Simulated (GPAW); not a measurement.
AlPt:

```
Pt Al
1.0
     3.09155    0.00000    0.00000
     0.00000    3.09155    0.00000
     0.00000    0.00000    3.09155
Pt Al
1 1
Cartesian
  1.5458 1.5458 1.5458
  0.0000 0.0000 0.0000
```

Measurements of this composition are mostly on another form, of space group No. 198.

```yaml
Program: GPAW 26.7.0
Task: relaxation of cell and atoms
Functional: PBEsol
Dispersion: D3(BJ)+ATM
Potentials_or_basis: PAW data sets generated in the run's folder for this functional
Cutoff: 600 eV
Basis: pw
k_mesh: 9 × 9 × 9
Occupations: fermi-dirac, width 0.05 eV
Spin: no spin polarisation
```

At the start: pressure -9.8 GPa; volume 14.77 Å³/atom.

Task: Where does the relaxation end?

Result: Over 4 steps the energy falls by 23.5 meV/atom and the volume is 14.04 Å³/atom (-5.0 %); space group Pm-3m (No. 221, to 0.05 Å).

The path:
```
step  energy change (eV)  largest force (eV/Å)  pressure (GPa)  volume (Å³)
   1              0.0000                0.0000           -9.77        29.55
   2             -0.0286                0.0000           -6.37        28.98
   3             -0.0470                0.0000            0.51        28.01
   4             -0.0471                0.0000           -0.02        28.08
```

Final structure:
```
Pt Al
1.0
     3.03940    0.00000    0.00000
     0.00000    3.03940    0.00000
     0.00000    0.00000    3.03940
Pt Al
1 1
Direct
  0.50000 0.50000 0.50000
  0.00000 0.00000 0.00000
```

Caveat: the real-space grid changes only in steps as the cell moves; pairwise dispersion overbinds metals, which lowers pressure and volume.

Time and hardware: the GPAW run behind this (2 atoms in its input) needed 30 s of wall time on one thread of Intel Xeon 6975P-C (Granite Rapids). The host was shared with other jobs, which can slow a run.
